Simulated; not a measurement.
# AlAs, space group Fm-3m: a band structure

With the program through its Python package.

Input file `POSCAR_alas`:
```text
AlAs
1.0
   0.00000000    2.64845600    2.64845600
   2.64845600    0.00000000    2.64845600
   2.64845600    2.64845600    0.00000000
Al As
1 1
Direct
   0.50000000    0.50000000    0.50000000
   0.00000000    0.00000000    0.00000000
```

Run as a notebook:

**Cell 1**
```python
import warnings

import dft
from ase.io import read
import numpy as np

warnings.simplefilter('ignore', dft.DeckWarning)
```

**Cell 2**
```python
atoms = read('POSCAR_alas', format='vasp')
crystal = dft.Crystal.from_ase(atoms)

crystal.resolved().sites[-1]
```
Output:
```text
Site(symbol='As', position=(0.0, 0.0, 0.0), moment=None, axis=None, held=None, saved=None)
```

**Cell 3**
```python
path = [
    ('K', (0.375, 0.375, 0.75)),
    ('G', (0.0, 0.0, 0.0)),
    ('L', (0.5, 0.5, 0.5)),
    ('W', (0.5, 0.25, 0.75)),
    ('X', (0.5, 0.0, 0.5)),
]
calc = (
    crystal.calculation()
    .functional('PBEsol')
    .basis(16 * dft.Ha)
    .occupations('fermi_dirac', width=0.05)
    .kpoints(6)
    .band_structure([point for _, point in path], intervals=8)
    .scf(extra_bands=6)
    .density()
)
session = calc.session()
planned = session.plan(threads=1)
result = planned.execute()
summary = result.report

summary['n_electrons']
```
Output:
```text
18.0
```

**Cell 4**
```python
{key: value for key, value in summary.items() if isinstance(value, (int, float)) and 'ev' in key}
```
Output:
```text
{'gap_by_band_count_ev': -2.2754694285699832,
 'fermi_energy_ev': 9.055576048180669,
 'harris_foulkes_ev': -5338.029670981893,
 'free_energy_ev': -5338.029670981792,
 'internal_energy_ev': -5338.023156167824,
 'lagrangian_ev': -5338.029670981792,
 'energy_sigma0_ev': -5338.026413574808,
 'lagrangian_sigma0_ev': -5338.026413574808,
 'lagrangian_above_aufbau_ev': -0.003766094271706205,
 'entropy_ts_ev': 0.006514813968024132,
 'loop_fermi_energy_ev': 9.055576048180669,
 'occupations_fermi_energy_ev': 9.05557604818149}
```

**Cell 5**
```python
n_atoms = len(summary['lattice']['sites'])
print('F =', round(summary['free_energy_ev'], 4), 'eV for', n_atoms, 'atoms')
print('E(sigma -> 0) =', round(summary['energy_sigma0_ev'], 4), 'eV, TS =', round(summary['entropy_ts_ev'], 5), 'eV')
print('closed by', summary['closed_by'], 'after', summary['n_iterations'], 'iterations')
```
Output:
```text
F = -5338.0297 eV for 2 atoms
E(sigma -> 0) = -5338.0264 eV, TS = 0.00651 eV
closed by deck_thresholds after 6 iterations
```

**Cell 6**
```python
rho = result.density()
total = sum(ch.density_e_per_ang3 for ch in rho.channels[:2]) if len(rho.channels) < 3 else rho.channels[0].density_e_per_ang3
print('grid', rho.dims, 'electrons', round(float(total.mean() * rho.cell_volume_ang3), 4))
profile = total.mean(axis=(0, 1))
print('planar average along grid axis 2 (e/A^3):')
print(np.array2string(profile[:: max(len(profile) // 16, 1)], precision=4))
```
Output:
```text
grid (27, 27, 27) electrons 18.0
planar average along grid axis 2 (e/A^3):
[1.4793 1.3736 1.1097 0.8043 0.5539 0.3915 0.3003 0.2496 0.2169 0.1915
 0.1708 0.155  0.1444 0.139  0.139  0.1444 0.155  0.1708 0.1915 0.2169
 0.2496 0.3003 0.3915 0.5539 0.8043 1.1097 1.3736]
```

**Cell 7**
```python
print(len(summary['kpoints_frac']), 'irreducible k-points (fractions, weight)')
for k, weight in list(zip(summary['kpoints_frac'], summary['kweights']))[:12]:
    print('  {:8.4f} {:8.4f} {:8.4f}'.format(*k), f'{weight:10.6f}')
```
Output:
```text
16 irreducible k-points (fractions, weight)
    0.0000   0.0000   0.0000   0.004630
    0.0000   0.0000   0.1667   0.037037
    0.0000   0.0000   0.3333   0.037037
    0.0000   0.0000  -0.5000   0.018519
    0.0000   0.1667   0.1667   0.027778
    0.0000   0.1667   0.3333   0.111111
    0.0000   0.1667  -0.5000   0.111111
    0.0000   0.1667  -0.3333   0.111111
    0.0000   0.1667  -0.1667   0.055556
    0.0000   0.3333   0.3333   0.027778
    0.0000   0.3333  -0.5000   0.111111
    0.0000   0.3333  -0.3333   0.055556
```

**Cell 8**
```python
bands = result.band_structure()
fermi = bands.fermi_energy_ev
print(f'zero of the bands: {fermi:.3f} eV, the Fermi level found on the SCF mesh')
for spin, channel in enumerate(bands.channels):
    levels = channel.eigenvalues_ev - fermi
    crossing = [b for b in range(levels.shape[1]) if levels[:, b].min() < 0 < levels[:, b].max()]
    print(f'channel {spin}: bands that cross the Fermi level on this path:', [b + 1 for b in crossing] or 'none')
    shown = crossing or sorted(np.argsort(np.abs(levels).min(axis=0))[:2])
    for k, row in zip(bands.kpoints_frac, levels[:, shown]):
        print(f'{k[0]:7.3f} {k[1]:7.3f} {k[2]:7.3f}  ', ' '.join(f'{e:8.3f}' for e in row))
```
Output:
```text
zero of the bands: 9.056 eV, the Fermi level found on the SCF mesh
channel 0: bands that cross the Fermi level on this path: [7, 8, 9, 10]
  0.375   0.375   0.750     -5.199   -5.049   -1.886    0.258
  0.328   0.328   0.656     -5.714   -4.538   -1.407    0.954
  0.281   0.281   0.562     -5.674   -3.882   -0.822    1.734
  0.234   0.234   0.469     -5.156   -3.101   -0.207    2.626
  0.188   0.188   0.375     -4.294   -2.228    0.282    3.612
  0.141   0.141   0.281     -3.187   -1.324    0.481    4.147
  0.094   0.094   0.188     -1.908   -0.495    0.448    3.492
  0.047   0.047   0.094     -0.562    0.104    0.362    2.599
  0.000   0.000   0.000      0.324    0.324    0.324    1.872
  0.062   0.062   0.062     -0.374    0.292    0.292    2.400
  0.125   0.125   0.125     -1.566    0.211    0.211    3.017
  0.188   0.188   0.188     -2.815    0.105    0.105    3.248
  0.250   0.250   0.250     -4.024    0.001    0.001    3.214
  0.312   0.312   0.312     -5.136   -0.082   -0.082    3.106
  0.375   0.375   0.375     -6.090   -0.139   -0.139    3.009
  0.438   0.438   0.438     -6.782   -0.170   -0.170    2.949
  0.500   0.500   0.500     -7.049   -0.180   -0.180    2.930
  0.500   0.469   0.531     -7.009   -0.536   -0.287    3.080
  0.500   0.438   0.562     -6.888   -1.285   -0.616    2.734
  0.500   0.406   0.594     -6.689   -2.104   -1.149    2.547
  0.500   0.375   0.625     -6.411   -2.872   -1.814    2.536
  0.500   0.344   0.656     -6.056   -3.533   -2.529    2.640
  0.500   0.312   0.688     -5.626   -4.048   -3.242    2.792
  0.500   0.281   0.719     -5.126   -4.379   -3.921    2.927
  0.500   0.250   0.750     -4.615   -4.493   -4.493    2.981
  0.500   0.219   0.719     -4.752   -4.572   -4.208    2.601
  0.500   0.188   0.688     -4.981   -4.446   -3.901    1.903
  0.500   0.156   0.656     -5.178   -4.239   -3.581    1.163
  0.500   0.125   0.625     -5.341   -3.958   -3.259    0.436
  0.500   0.094   0.594     -5.468   -3.609   -2.955   -0.260
  0.500   0.062   0.562     -5.560   -3.203   -2.694   -0.914
  0.500   0.031   0.531     -5.615   -2.760   -2.514   -1.506
  0.500   0.000   0.500     -5.634   -2.448   -2.448   -1.866
```

Absolute energies stand on the zero of these potentials, so only differences at equal settings mean something. A total without «per atom» is that of the cell as typed. For a metal this k-point mesh is coarse: on a finer one energies can move by several to tens of meV an atom and pressures by half a GPa or more, differences at one mesh by less. The zero of the levels is a convention of the potentials, so an absolute Fermi energy is no work function. A gap by band count of zero or less means overlapping bands, a metal. The fields are valence quantities on the plane-wave grid; their values near the nuclei depend on the potentials. This cell is a computed structure, which may not be the phase found in nature. Levels are Kohn-Sham eigenvalues on this mesh, without spin-orbit coupling. It ran for 1.9 s on 1 thread of Intel(R) Xeon(R) Processor @ 2.30GHz (shared host), peak memory 0.51 GiB.
